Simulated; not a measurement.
Input of a run:

The input run.py:

```python
import json

import ase.io
import numpy as np

import dft as az

atoms = ase.io.read("ZnSe.xyz")
atoms.set_initial_magnetic_moments([[0.0, 0.0, 0.5], [0.0, 0.0, 0.0]])

calculation = (
    az.Crystal.from_ase(atoms)
    .calculation()
    .kpoints(6, 6, 6)
    .functional(exchange="b88", correlation="pbe", dispersion="d3bjatm")
    .pseudopotentials(kind="paw", source="dft")
    .spin("noncollinear", soc=False)
    .occupations(method="gaussian", width=0.05)
    .populations()
    .bader_charges()
    .forces()
    .stress()
    .band_table(publish=True)
)
outcome = calculation.run(threads=2, events_out="events.jsonl")

report = outcome.report
for line in open("events.jsonl"):
    event = json.loads(line)
    if event["event"] == "scf_iter":
        d = event["data"]
        print(f"SCF {d['iter']:3d}  HF = {d['harris_foulkes_ev']:.6f} eV  dr2 = {d['dr2_ev']:.2e} eV")
    elif event["event"] in ("relax_step", "md_step"):
        d = event["data"]
        print(f"{event['event']} {d['step']:3d}  E = {d['lagrangian_ev']:.6f} eV")
np.set_printoptions(precision=5, suppress=True, linewidth=110)
print("converged:", report["converged"], "after", report["n_iterations"], "iterations")
print(f"free energy {report['free_energy_ev']:.6f} eV, Fermi level {report['fermi_energy_ev']:.4f} eV")
for key in ("band_edges_ev", "magnetization_mub", "site_moments_mub", "site_moments_nc_mub", "forces_ev_ang",
                "stress_gpa"):
    if report.get(key) is not None:
        print(key, np.array(report[key]), sep="\n")
```

File ZnSe.xyz:

```xyz
2
Lattice="0.0000000000 2.8338000000 2.8338000000 2.8338000000 0.0000000000 2.8338000000 2.8338000000 2.8338000000 0.0000000000" Properties=species:S:1:pos:R:3 pbc="T T T"
Se     4.2497705136      4.1992948680      4.2698961612
Zn    -0.0648373440     -0.0009379878     -0.2015483574
```

Potentials or basis: built-in PAW earlier set.

Command:

```sh
$ python run.py
```

Question: Estimate the Bader charges.

Answer: Se -0.75; Zn +0.75 e.

Question: Estimate the largest force.

Answer: 1.160 eV/Å.

Stress tensor (GPa, compression positive):
```
-1.81  4.43 -0.24
 4.43 -1.75  0.74
-0.24  0.74 -3.00
```

Caveat: the potentials were made for another functional, which shifts forces and pressure; the dispersion damping was fitted for another functional or another form of the correction; the starting moments weren't kept.

Timing: the run behind this (2 atoms in its input) took 71 s of wall time on 2 threads of Arm Neoverse V1. The host was shared, so the time is rough. The program was a development build.
